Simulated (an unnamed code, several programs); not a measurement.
B2O3 (Cmc2_1) from a database structure, relaxed with PBE in the unnamed code (plane waves, PAW): the symmetry is Cmc2_1 (No. 36, orthorhombic); a = 7.870 Å, b = 4.669 Å, c = 4.169 Å in the conventional setting, 7.66 Å³ an atom. B is surrounded by 4 O at 1.38–1.53 Å; O is surrounded by 2 B at 1.38 Å; O is surrounded by 3 B at 1.51–1.53 Å. The cell was then scaled with its shape and fractional coordinates held, which makes it stiffer than a relaxed compression. No spin polarisation and no zero-point or thermal motion.

```
V (Å³/atom)  E (meV/atom)
      7.199         25.60
      7.429          6.09
      7.659          0.00
      8.118         20.91
```

(1) Pass a cubic E = c₀ + c₁u + c₂u² + c₃u³, with u = V − 7.601 Å³, through these points.

(2) Where is the minimum, and what bulk modulus follows?

(3) Predict the energy and the pressure at the withheld volume, 7.889 Å³.

Results:

(1) c₀ = 0.37, c₁ = -12.888, c₂ = 114.325, c₃ = -24.2598 (meV and Å³).

(2) dE/du = 0 at u = +0.057, so V₀ = 7.66 Å³. B = V₀ d²E/dV² = 7.66 × (2c₂ + 6c₃u) = 7.66 × 220.293 = 1687 meV/Å³, and 1 meV/Å³ is 0.16022 GPa: 270 GPa. A third-order Birch-Murnaghan fit to all five points gives 7.66 Å³ and 268 GPa.

(3) With u = +0.288: E ≈ 5.56 meV and P = −dE/dV ≈ -7.52 GPa. The run gives 5.44 meV and, from its stress, -7.47 GPa.

Run times: 5 of the runs behind this (PBE single point; inputs of 10 atoms) took 5.4 to 5.9 s of wall time each (median 5.7 s), on 2 threads of Arm Neoverse V1. Launch command: `dft run input.yaml --threads 2 --pin off --max-ram 3686MiB --backend cpu --events-out ev --progress --plain --runs-dir out`. The hosts were shared, and the unnamed code was a development build.
